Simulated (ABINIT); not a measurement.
The system is BaF2 (Frankdicksonite).

```
Ba F
1.0
     0.00000    3.10005    3.10005
     3.10005    0.00000    3.10005
     3.10005    3.10005    0.00000
Ba F
1 2
Direct
  0.00000 0.00000 0.00000
  0.75000 0.75000 0.75000
  0.25000 0.25000 0.25000
```

Program: ABINIT 10.8.3 (patched build). Alike in all runs: no spin polarisation; cell as given; smearing fermi-dirac 0.05 eV.

Problem. Order these runs on this cell by their band gap on the k mesh, lowest first.
A. level PBEsol; potentials or basis JTH PAW PBE v2.0; k mesh 5 × 5 × 5; cutoff (eV) 626; fine-grid cutoff 1224.51 eV
B. level LDA; potentials or basis PseudoDojo NC SR LDA v0.4.1 standard; k mesh 8 × 8 × 8; cutoff (eV) 1143
C. level WC; potentials or basis JTH PAW PBE v2.0; k mesh 8 × 8 × 8; cutoff (eV) 626; fine-grid cutoff 1224.51 eV
D. level r2SCAN; potentials or basis JTH PAW PBE v2.0; k mesh 6 × 6 × 6; cutoff (eV) 762; fine-grid cutoff 1360.57 eV

Solution. B (6.43 eV), A (6.64 eV), C (6.80 eV), D (7.37 eV).

Caveats: spin-orbit coupling is left out, which moves the levels of the heavy elements; this set's barium file shifts pressures by 1.5 GPa and gaps by 0.1 eV against other sets (some runs); this release of the barium file is off (some runs); an odd mesh through Γ misses points on the zone boundary, where band edges often lie (some runs).

A k mesh can miss the band edges, odd and even meshes differently.

Runs at the PBE level aren't shown here.

Wall-clock times with 3 atoms in the input: PBEsol single point, 20 s; WC band structure, 83 s; r2SCAN single point, 84 s; LDA band structure, 4 min. They ran on one thread of Arm Neoverse V1. Launch command: `abinit run.abi > log 2>&1`. This isn't a like-for-like benchmark. The hosts were shared, so the times are rough.
